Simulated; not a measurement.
Input, command and steps of a relaxation.

```yaml
crystal:
  lattice:
    - [0.0, 2.583, 2.583]
    - [2.583, 0.0, 2.583]
    - [2.583, 2.583, 0.0]
  atoms:
    - { symbol: Sc, position: [0.5, 0.5, 0.5] }
    - { symbol: S, position: [0.0, 0.0, 0.0] }
basis:
  ecutwfc: 420
kpoints:
  mp_grid: { grid: [14, 14, 14] }
hamiltonian:
  xc: pbe
scf:
  occupations: { method: gaussian, width: 0.1 }
output:
  forces: true
  stress: true
  eigenvalues: true
  write_density: true
  write_potential: true
  elf: true
  volumetric_format: npy
relax:
  adjacent_minimum: "off"
  f_tol: 0.005
  max_steps: 80
  cell: { stress_tol: 0.05 }
```

```bash
dft run input.yaml --threads 1 --pin off --max-ram 2560MiB --backend cpu --events-out ev --progress --plain --runs-dir out
```

All numbers below come from an electronic-structure code, DFT PBE, scalar-relativistic, plane waves, PAW.

Of 4 frames 3 are shown, positions in Å and forces in eV/Å; the SCF threshold varies from step to step. Steps run on the plane waves of an earlier cell, with a Pulay correction in the pressure. The basis is chosen afresh for the last frame, the zero of the energies, and at times for earlier ones too; energy and pressure step there, also at an unchanged geometry.

```xyz
2
Lattice="0.0000 2.5830 2.5830 2.5830 0.0000 2.5830 2.5830 2.5830 0.0000" Properties=species:S:1:pos:R:3:forces:R:3 pbc="T T T" step=1 free_energy_over_end_meV_per_atom=5.04 pressure_GPa=3.17
Sc    2.5830    2.5830    2.5830    0.0000    0.0000    0.0000
S     0.0000    0.0000    0.0000    0.0000    0.0000    0.0000
2
Lattice="0.0000 2.6107 2.6107 2.6107 0.0000 2.6107 2.6107 2.6107 0.0000" Properties=species:S:1:pos:R:3:forces:R:3 pbc="T T T" step=2 free_energy_over_end_meV_per_atom=0.10 pressure_GPa=-0.20
Sc    2.6107    2.6107    2.6107    0.0000    0.0000    0.0000
S     0.0000    0.0000    0.0000    0.0000    0.0000    0.0000
2
Lattice="0.0000 2.6090 2.6090 2.6090 0.0000 2.6090 2.6090 2.6090 0.0000" Properties=species:S:1:pos:R:3:forces:R:3 pbc="T T T" step=4 free_energy_over_end_meV_per_atom=0.00 pressure_GPa=-0.01
Sc    2.6090    2.6090    2.6090    0.0000    0.0000    0.0000
S     0.0000    0.0000    0.0000    0.0000    0.0000    0.0000
```

The run took 11 s on 1 thread of Arm Neoverse V2, on a shared host, peak memory 0.35 GiB.

Spin polarisation was left out, and a magnetic state may lie lower.